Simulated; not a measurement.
Ti3In:

```
In Ti
1.0
    -2.04427    2.04427    4.36737
     2.04427   -2.04427    4.36737
     2.04427    2.04427   -4.36737
In Ti
1 3
Direct
  0.00000 0.00000 0.00000
  0.50000 0.50000 0.00000
  0.25000 0.75000 0.50000
  0.75000 0.25000 0.50000
```

The cell comes from a database or a generator and needn't be the stable form of this composition.

* Program: an electronic-structure code
* Task: relaxation of cell and atoms
* Functional: LDA
* Potentials or basis: built-in PAW
* Cutoff: 420 eV (not typed: the program's choice for these potentials)
* k mesh: 9 × 9 × 9
* Occupations: fermi-dirac, width 0.05 eV
* Spin: no spin polarisation

At the start: volume 18.25 Å³/atom.

Q: How do energy, volume and symmetry change on relaxing?

A: It ends after 6 steps and the volume is 16.85 Å³/atom (-7.7 %); space group I4/mmm (No. 139, to 0.05 Å).

Step by step:
```csv
step,energy change (eV),largest force (eV/Å),volume (Å³)
1,0.0000,0.0000,73.01
2,-0.0333,0.0000,62.95
3,-0.1610,0.0000,67.96
4,-0.1629,0.0000,67.46
5,-0.1629,0.0000,67.41
6,-0.1620,0.0000,67.41
```

Final structure:
```cif
data_structure
_symmetry_space_group_name_H-M 'P 1'
_symmetry_Int_Tables_number 1
_cell_length_a 5.1060
_cell_length_b 5.1060
_cell_length_c 5.1060
_cell_angle_alpha 134.159
_cell_angle_beta 134.159
_cell_angle_gamma 66.840
_cell_volume 67.41
loop_
_atom_site_label
_atom_site_type_symbol
_atom_site_fract_x
_atom_site_fract_y
_atom_site_fract_z
_atom_site_occupancy
In1 In 0.00000 0.00000 0.00000 1
Ti1 Ti 0.50000 0.50000 0.00000 1
Ti2 Ti 0.25000 0.75000 0.50000 1
Ti3 Ti 0.75000 0.25000 0.50000 1
```

Caveat: the plane-wave basis is chosen anew once the cell has moved, so the energies of steps on either side of that aren't comparable; the PAW data sets come from PBE, with cores solved anew for the run's functional, which leaves a small shift of forces and pressure.

The LDA cell relaxation behind this (4 atoms in its input) needed 27 s (wall time) on 2 threads of Arm Neoverse V2, with a peak memory of 0.44 GiB. The command was `dft run input.yaml --threads 2 --pin off --max-ram 5632MiB --backend cpu --events-out ev --progress --plain --runs-dir out`. The host was shared with other jobs. The program was a development build.
